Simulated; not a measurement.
The cell is a 9-atom cell of Rb2SnCl6 started from a crystallographic database; cell and atoms were relaxed with r2SCAN. The symmetry is Fm-3m (No. 225, cubic); a = 10.187 Å in the conventional setting, 29.36 Å³ an atom. Rb has 12 Cl at 3.60 Å; Sn has 6 Cl at 2.45 Å; Cl has 1 Sn at 2.45 Å and 4 Rb at 3.60 Å.

```cif
data_structure
_symmetry_space_group_name_H-M 'Fm-3m'
_symmetry_Int_Tables_number 225
_cell_length_a 10.1867
_cell_length_b 10.1867
_cell_length_c 10.1867
_cell_angle_alpha 90.000
_cell_angle_beta 90.000
_cell_angle_gamma 90.000
_cell_volume 1057.05
loop_
_atom_site_label
_atom_site_type_symbol
_atom_site_symmetry_multiplicity
_atom_site_Wyckoff_symbol
_atom_site_fract_x
_atom_site_fract_y
_atom_site_fract_z
_atom_site_occupancy
Rb1 Rb 8 c 0.25000 0.75000 0.75000 1
Sn1 Sn 4 a 0.00000 0.00000 0.00000 1
Cl1 Cl 24 e 0.24033 0.00000 0.00000 1
```

4 runs of a PAW code on this cell differ in the functional (and in the settings that go with it). Levels are in eV from each run's valence top; v1 is the last filled band, c1 the first empty one.

Run A, mean stress +0.2 GPa (compression positive):
```
point     v2     v1    c1    c2
    Γ   0.00   0.00  3.89  7.09
    X  -0.50  -0.02  5.01  8.88
    U  -0.50  -0.13  5.01  8.52
    L  -0.21  -0.21  4.77  7.70
    W  -0.29  -0.29  5.03  8.70
```

Run B, mean stress +1.4 GPa (compression positive):
```
point     v2     v1    c1    c2
    Γ   0.00   0.00  2.58  5.74
    X  -0.62  -0.02  3.61  7.34
    U  -0.47  -0.13  3.60  7.03
    L  -0.23  -0.23  3.39  6.28
    W  -0.27  -0.27  3.63  7.19
```

Run C, mean stress 0.0 GPa (compression positive):
```
point     v2     v1    c1    c2
    Γ   0.00   0.00  3.05  6.45
    X  -0.64  -0.02  4.09  8.04
    U  -0.48  -0.13  4.09  7.70
    L  -0.24  -0.24  3.87  6.93
    W  -0.28  -0.28  4.11  7.87
```

Run D, mean stress +0.2 GPa (compression positive):
```
point     v2     v1    c1    c2
    Γ   0.00   0.00  4.63  7.83
    X  -0.50  -0.02  5.78  9.65
    U  -0.51  -0.13  5.77  9.28
    L  -0.21  -0.21  5.53  8.46
    W  -0.29  -0.29  5.80  9.46
```

Q: Match the runs to PBE, r2SCAN, HSE06, PBE0.

A: A is HSE06, B is PBE, C is r2SCAN, D is PBE0. In order of the gap: PBE 2.58, r2SCAN 3.05, HSE06 3.89, PBE0 4.63 eV.

No spin polarisation and no zero-point or thermal motion.

Spin-orbit coupling is left out, which matters wherever the heavy atoms make up the band edges.

The stress of a hybrid is loosely converged in these runs.

Wall times with 9 atoms in the input: PBE band structure, 7.3 s on 2 threads; r2SCAN single point, 7.3 s on 2 threads; PBE relaxation, 9.1 s on 2 threads; r2SCAN relaxation, 24 s on 2 threads; PBE0 single point, 81 s on one NVIDIA H100 GPU, with 2 threads; HSE06 single point, 90 s on one NVIDIA H100 GPU, with 2 threads. They ran on 2 threads of AMD EPYC 7R13 (Zen 3), plus one NVIDIA H100 GPU for 2 of the runs. The times give a sense of scale, and aren't a controlled comparison. The hosts were shared with other jobs. The program was a development build.
